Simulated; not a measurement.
Theory: DFT PBE, scalar-relativistic, plane waves, PAW. All cells share a 420 eV cutoff and Γ-centred k meshes spaced at most 0.3 Å⁻¹ (0.19 for metals, 2π included).

Temperature and zero-point effects are left out. The comparison covers the computed candidates alone. For metals, differences of a few meV/atom aren't resolved. None of the runs of these structures that had spin kept a moment. The lowest one's last run had no spin. The elements' standard states are another matter: Ni is magnetic there.

4 distinct structures were compared, and 3 of them are shown here.

**Question.** Order these relaxed structures of ZnNi by energy, lowest first, with the energy over the lowest of them.
A.

```
Zn Ni
1.0
     4.09743    0.00000    0.00000
    -2.04871    3.54848    0.00000
     0.00000    0.00000    4.73110
Zn Ni
2 2
Direct
  0.33333 0.66667 0.75000
  0.66667 0.33333 0.25000
  0.33333 0.66667 0.25000
  0.66667 0.33333 0.75000
```

B.

```
Zn Ni
1.0
     2.89072    0.00000    0.00000
     0.00000    2.89072    0.00000
     0.00000    0.00000    2.89072
Zn Ni
1 1
Direct
  0.50000 0.50000 0.50000
  0.00000 0.00000 0.00000
```

C.

```
Zn Ni
1.0
     2.71344    0.00000    0.00000
     0.00000    2.71344    0.00000
     0.00000    0.00000    3.27957
Zn Ni
1 1
Direct
  0.50000 0.50000 0.50000
  0.00000 0.00000 0.00000
```

**Answer.** C (0 meV/atom), B (15 meV/atom), A (738 meV/atom).

Cost: 10 of the runs behind this took 10 s to 1.8 min of wall time each (median 44 s), on 1 to 2 threads of various AMD EPYC, Arm Neoverse and Intel Xeon processors (where recorded). Launch command of the longest: `dft run input.yaml --threads 1 --pin off --max-ram 2560MiB --backend cpu --events-out ev --progress --plain --runs-dir out`. Some hosts were shared with other jobs. The program was a development build.
